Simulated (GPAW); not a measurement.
Crystal: HfS3.

```
CELL_PARAMETERS angstrom
5.13401 0.00000 0.00000
0.00000 3.59888 0.00000
-1.20588 0.00000 9.08945
ATOMIC_POSITIONS crystal
Hf 0.71442 0.25000 0.34864
Hf 0.28558 0.75000 0.65136
S 0.47284 0.75000 0.17805
S 0.52716 0.25000 0.82195
S 0.76230 0.75000 0.55190
S 0.23770 0.25000 0.44810
S 0.12427 0.25000 0.82182
S 0.87573 0.75000 0.17818
```

The cell is a database's computed one.

Base run:

* Program: GPAW 26.7.0
* Functional: PBE
* Potentials or basis: GPAW PAW data sets (gpaw-data 1.2.1)
* Cutoff: 600 eV
* Basis: pw
* k mesh: 5 × 7 × 3
* Occupations: fermi-dirac, width 0.05 eV
* Spin: no spin polarisation

Its results: band gap on the k mesh 1.12 eV, indirect (least direct gap 1.15 eV); pressure 2.2 GPa; largest force 0.512 eV/Å.

Q: The run is repeated on the same cell with these changes: functional from PBE to r2SCAN; k mesh from 5 × 7 × 3 to 4 × 5 × 2. What comes out?

A: Band gap on the k mesh 1.47 eV, indirect (least direct gap 1.50 eV); pressure 1.0 GPa; largest force 0.222 eV/Å.

Several settings changed at once, so the effect can't be laid on one alone.

Caveats: spin-orbit coupling is left out, which moves the levels of the heavy elements; an odd mesh through Γ misses points on the zone boundary, where band edges often lie (some runs); this functional lacks dispersion, which binds the layers, so the pressure and a relaxed spacing across them are unreliable (some runs); the PAW data sets were made with another functional, which shifts forces and pressure a little (some runs).

Wall times with 8 atoms in the input: PBE single point, 5 min on one thread of Arm Neoverse V2; r2SCAN band structure, 30 min on one thread of AMD EPYC 7R43 (Zen 3). Each time covers all that its run computed. The hosts were shared with other jobs.
